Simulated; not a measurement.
EuNiGe3:

```
CELL_PARAMETERS angstrom
-2.16576 2.16576 4.90648
2.16576 -2.16576 4.90648
2.16576 2.16576 -4.90648
ATOMIC_POSITIONS crystal
Eu 0.00163 0.00163 0.00000
Ge 0.58318 0.58318 0.00000
Ge 0.74737 0.24737 0.50000
Ge 0.24737 0.74737 0.50000
Ni 0.34594 0.34594 0.00000
```

The cell is a database's computed one.

* Program: an electronic-structure code
* Task: relaxation of cell and atoms
* Functional: PBEsol
* Potentials or basis: built-in PAW
* Cutoff: 420 eV (not typed: the program's choice for these potentials)
* k mesh: 9 × 9 × 9
* Occupations: fermi-dirac, width 0.05 eV
* Spin: collinear spin, ferromagnetic start
* Starting moments: [7.0, 0.0, 0.0, 0.0, 1.0] μB

At the start: volume 18.41 Å³/atom.

Problem. Where does the relaxation end?

Solution. It ends after 5 steps and the volume is 17.86 Å³/atom (-3.0 %); space group I4mm (No. 107, to 0.05 Å); moment 6.74 μB per cell.

The path:
| step | energy change (eV) | largest force (eV/Å) | volume (Å³) |
| --- | --- | --- | --- |
| 1 | 0.0000 | 0.1712 | 92.06 |
| 2 | -0.0241 | 0.1796 | 89.50 |
| 3 | -0.0264 | 0.0299 | 89.28 |
| 4 | -0.0265 | 0.0076 | 89.32 |
| 5 | -0.0256 | 0.0076 | 89.32 |

Final structure:
```
CELL_PARAMETERS angstrom
-2.14341 2.14341 4.86051
2.14341 -2.14341 4.86051
2.14341 2.14341 -4.86051
ATOMIC_POSITIONS crystal
Eu 0.00293 0.00293 0.00000
Ge 0.58144 0.58144 0.00000
Ge 0.74766 0.24766 0.50000
Ge 0.24766 0.74766 0.50000
Ni 0.34580 0.34580 0.00000
```

Caveat: the plane-wave basis is chosen anew once the cell has moved, so the energies of steps on either side of that aren't comparable; without U or exact exchange the f levels are misplaced, which can close gaps and shift moments and volumes; the PAW data sets come from PBE, with cores solved anew for the run's functional, which leaves a small shift of forces and pressure.

Cost: the PBEsol cell relaxation behind this (5 atoms in its input) took 74 s (wall time) on 2 threads of AMD EPYC 9R45 (Zen 5), with a peak memory of 0.9 GiB. Command: `dft run input.yaml --threads 2 --pin off --max-ram 5632MiB --backend cpu --events-out ev --progress --plain --runs-dir out`. The host was shared, so the time is rough. The program was a development build.
